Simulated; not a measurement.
All cells below were computed with PBE (plane-wave PAW, no spin polarisation, atoms fixed as given).

Task: Rank them by the largest positive Bader charge, smallest first.
A.
Be (420 eV, 14×14×14 mesh on the cell that ran, as a rule the primitive one, gaussian 0.0149 eV)
Space group Fm-3m (No. 225). a = 3.148 Å, b = 3.148 Å, c = 3.148 Å, α = 90.00°, β = 90.00°, γ = 90.00°
```json
{"atom": "Be", "site": "4a", "symmetry": "m-3m", "x": "0.0000", "y": "0.0000", "z": "0.0000"}
```
B.
SnAu (420 eV, 9×9×9 mesh on the cell that ran, as a rule the primitive one, fermi-dirac 0.0277 eV)
```
Sn Au
1.0
     0.00000    4.08305    0.00000
     4.08305    0.00000    0.00000
     2.04153    2.04153   -5.07035
Sn Au
2 2
Cartesian
  0.0000 0.0000 0.0000
  2.0415 4.0831 -2.5352
  2.0415 2.0415 0.0000
  4.0831 2.0415 -2.5352
```
C.
ScCuO2 (420 eV, 9×9×3 mesh on the cell that ran, as a rule the primitive one, gaussian 0.1265 eV)
```cif
data_structure
_symmetry_space_group_name_H-M 'P6_3/mmc'
_symmetry_Int_Tables_number 194
_cell_length_a 3.2519
_cell_length_b 3.2519
_cell_length_c 11.5353
_cell_angle_alpha 90.000
_cell_angle_beta 90.000
_cell_angle_gamma 120.000
_cell_volume 105.64
loop_
_atom_site_label
_atom_site_type_symbol
_atom_site_symmetry_multiplicity
_atom_site_Wyckoff_symbol
_atom_site_fract_x
_atom_site_fract_y
_atom_site_fract_z
_atom_site_occupancy
Cu1 Cu 2 c 0.33333 0.66667 0.25000 1
Sc1 Sc 2 a 0.00000 0.00000 0.00000 1
O1 O 4 f 0.33333 0.66667 0.08941 1
```

Result: A (+0.00 e), B (+0.59 e), C (+2.03 e).

Origins: Be, a known structure type with other elements, at an estimated volume; SnAu, a known structure type with other elements, at an estimated volume; ScCuO2, a database entry at a rescaled volume.

Time and hardware: 3 timed runs behind this needed 6 to 78 s of wall time each, on one thread (processor not recorded). The program was a development build.
